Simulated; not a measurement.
**CuPd under changes of volume**

One of the cells (13.408 Å³/atom); the others are scaled copies at fixed shape and fractional positions:

```
Pd Cu
1.0
     1.35458    0.78207    4.21895
    -1.35458    0.78207    4.21895
     0.00000   -1.56413    4.21895
Pd Cu
1 1
Direct
  0.50000 0.50000 0.50000
  0.00000 0.00000 0.00000
```

The cell comes from a database or a generator and needn't be the stable form of this composition.

```yaml
Program: an electronic-structure code
Functional: r2SCAN
Potentials_or_basis: all-electron LAPW, scalar-relativistic
Cutoff: 286 eV (chosen from the basis error)
Basis_error_allowed: 0.001 eV/atom
k_mesh: 11 × 11 × 11
Occupations: fermi-dirac, width 0.05 eV
Spin: no spin polarisation
```

```csv
volume (Å³/atom),energy over the lowest point (meV/atom),pressure (GPa)
12.604,25.61,11.7
12.872,10.05,7.1
13.140,1.81,3.0
13.408,0.00,-0.6
13.676,3.84,-3.8
13.945,12.67,-6.6
14.213,?,?
```

Problem. What does the run at 14.213 Å³/atom give?

Solution. Energy over the lowest point 25.83 meV/atom; pressure -9.0 GPa.

Worked out: A Birch-Murnaghan fit of order 3 (a polynomial in V^(-2/3)) to the other rows has its minimum at 13.35 Å³/atom with B0 = V·E''(V) = 172 GPa and B' = 5.5 at fixed shape and positions, which overstates the stiffness. It gives 25.82 meV/atom at 14.213 Å³/atom, against the run's 25.83, and -dE/dV = -9.0 GPa, against -9.0.

Energies are extrapolated to zero smearing.

Timing: 7 timed runs behind this (r2SCAN single point; inputs of 2 atoms) needed 53 to 82 s of wall time each (median 62 s), on one thread of Intel Xeon at 2.7 GHz. Launch command: `dft run input.yaml --threads 1 --pin off --max-ram 3072MiB --backend cpu --events-out ev --progress --plain --runs-dir out`. The hosts were shared, so the times are rough. The program was a development build.
